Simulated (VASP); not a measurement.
MnO:

```
Mn O
1.0
     0.00000    2.22200    2.22200
     2.22200    0.00000    2.22200
     2.22200    2.22200    0.00000
Mn O
1 1
Cartesian
  0.0000 0.0000 0.0000
  2.2220 2.2220 2.2220
```

Base run:

- Program: VASP 6.6.1
- Functional: r2SCAN
- Potentials or basis: VASP PAW PBE potentials, release 64 (Mn_pv, O)
- Cutoff: 520 eV
- k mesh: 7 × 7 × 7
- Occupations: gaussian, width 0.05 eV
- Spin: collinear spin, zero start
- Starting moments: [0.0, 0.0] μB
- Hubbard terms: Mn d U = 6 eV

Its results: band gap on the k mesh none (metal or under the smearing width); pressure -27.0 GPa; net moment 1.00 μB per cell; site moments Mn +1.00; O +0.03 μB.

**Question.** The run is repeated on the same cell with these changes: hubbard terms from Mn d U = 6 eV to Mn d U = 5 eV. What comes out?

**Answer.** Band gap on the k mesh none (metal or under the smearing width); pressure -28.6 GPa; net moment 1.00 μB per cell; site moments Mn +1.00; O +0.03 μB.

Caveats: the PAW data sets were made with another functional, which shifts forces and pressure a little; a cell with one magnetic atom can't hold antiferromagnetic order, which such compounds often take; the pressure on the cell as given is tens of GPa (some runs).

Of two timed runs behind this (r2SCAN+U single point; inputs of 2 atoms), the shorter needed 25 s of wall time and the longer 32 s, on one MPI rank of Intel Xeon 6975P-C (Granite Rapids). Launch command: `mpirun -np 1 vasp_std > vasp.out`. The hosts were shared with other jobs, which can slow a run.
